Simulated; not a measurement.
# TaCuN2 (R-3m): equation of state

The task here is to estimate one member of a computed series from the others.

Computed with an electronic-structure code (DFT PBE, scalar-relativistic, plane waves, PAW, unless a step's input says otherwise).

## The starting structure

The structure is trigonal, space group R-3m (No. 166). Conventional cell: a = 3.154 Å, b = 3.154 Å, c = 17.526 Å, α = 90.00°, β = 90.00°, γ = 120.00°. Ta (site symmetry -3m) has 6 N at 2.11 Å as nearest neighbours. Cu (site symmetry -3m) has 2 N at 1.86 Å as nearest neighbours. Around N (site symmetry 3m) lie 1 Cu at 1.86 Å and 3 Ta at 2.11 Å.

Coordinates:

```cif
data_structure
_symmetry_space_group_name_H-M 'R-3m:H'
_symmetry_Int_Tables_number 166
_cell_length_a 3.1540
_cell_length_b 3.1540
_cell_length_c 17.5261
_cell_angle_alpha 90.000
_cell_angle_beta 90.000
_cell_angle_gamma 120.000
_cell_volume 150.99
loop_
_atom_site_label
_atom_site_type_symbol
_atom_site_symmetry_multiplicity
_atom_site_Wyckoff_symbol
_atom_site_fract_x
_atom_site_fract_y
_atom_site_fract_z
_atom_site_occupancy
Ta1 Ta 3 b 0.66667 0.33333 0.83333 1
Cu1 Cu 3 a 0.00000 0.00000 0.00000 1
N1 N 6 c 0.33333 0.66667 0.77269 1
```

This cell comes from an earlier session at PBE: 12.582 Å³/atom at 0.00 GPa, on a 12×12×12 mesh.

Volume factors to run: 0.980, 1.020, 0.960, 1.040.

The first run:

input.yaml

```yaml
crystal:
  lattice:
    - [1.5664280973, 0.9043776836, 5.8028361549]
    - [-1.5664280973, 0.9043776836, 5.8028361549]
    - [0.0, -1.8087553673, 5.8028361549]
  atoms:
    - { symbol: Ta, position: [0.5, 0.5, 0.5] }
    - { symbol: Cu, position: [0.0, 0.0, 0.0] }
    - { symbol: "N", position: [0.1060280054, 0.1060280054, 0.1060280054] }
    - { symbol: "N", position: [0.8939719946, 0.8939719946, 0.8939719946] }
basis:
  ecutwfc: 420
  ecutrho_ratio: 4
kpoints:
  mp_grid: { grid: [12, 12, 12] }
hamiltonian:
  xc: pbe
scf:
  occupations: { method: gaussian, width: 0.05 }
output:
  forces: true
  stress: true
  eigenvalues: true
relax:
  f_tol: 0.01
  max_steps: 40
  cell: { stress_tol: 0.1, fix: [volume] }
```

Launch:

```
> dft run input.yaml --threads 2 --pin off --max-ram 5120MiB --backend cpu --events-out ev --progress --plain --runs-dir out
```

Steps of the session up to this table: Scaling the volume by 0.980; Volume × 1.020; At 0.960 of the relaxed volume; Scaling the volume by 1.040.

One of the session's tables, all rows but one given; the rest of the session is left out.

| volume (Å³/atom) | energy (meV/atom) | pressure (GPa) | gap (eV) |
| --- | --- | --- | --- |
| 12.079 | 13.53 | 8.91 | 0.41 |
| 12.331 | 3.26 | 4.23 | 0.46 |
| 12.582 | 0.00 | 0.00 | 0.50 |
| 12.834 | ? | ? | ? |
| 13.086 | 11.79 | -7.25 | 0.58 |

Estimate the missing values for volume (Å³/atom) = 12.834.

Worked estimate for «energy (meV/atom)». A straight line through the neighbours (12.582, 0.00) and (13.086, 11.79) gives 0.00 + (11.79 − 0.00) × (12.834 − 12.582) / (13.086 − 12.582) = 5.89; a parabola fitted to 3 rows on both sides gives 2.83.

As computed: energy (meV/atom): 3.04; pressure (GPa): -3.82; gap (eV): 0.54. In «energy (meV/atom)» the line misses by +2.85 and the parabola by -0.21.

volume (Å³/atom), energy (meV/atom) and a bar:
```
    12.08       13.5 ##############################
    12.33        3.3 #######
    12.58        0.0 
    12.83        3.0 #######
    13.09       11.8 ##########################
```

Limits of these values: Spin–orbit coupling is left out, though the cell holds Ta; in elements this heavy it can shift levels and gaps by tenths of an eV.

Wall times with 4 atoms in the input, where recorded: PBE fixed-volume relaxation (4 runs), 12 to 14 s each; PBE single point, 25 s. They ran on 2 threads of AMD EPYC 9R45 (Zen 5). This isn't a like-for-like benchmark. The hosts were shared with other jobs. The program was a development build.
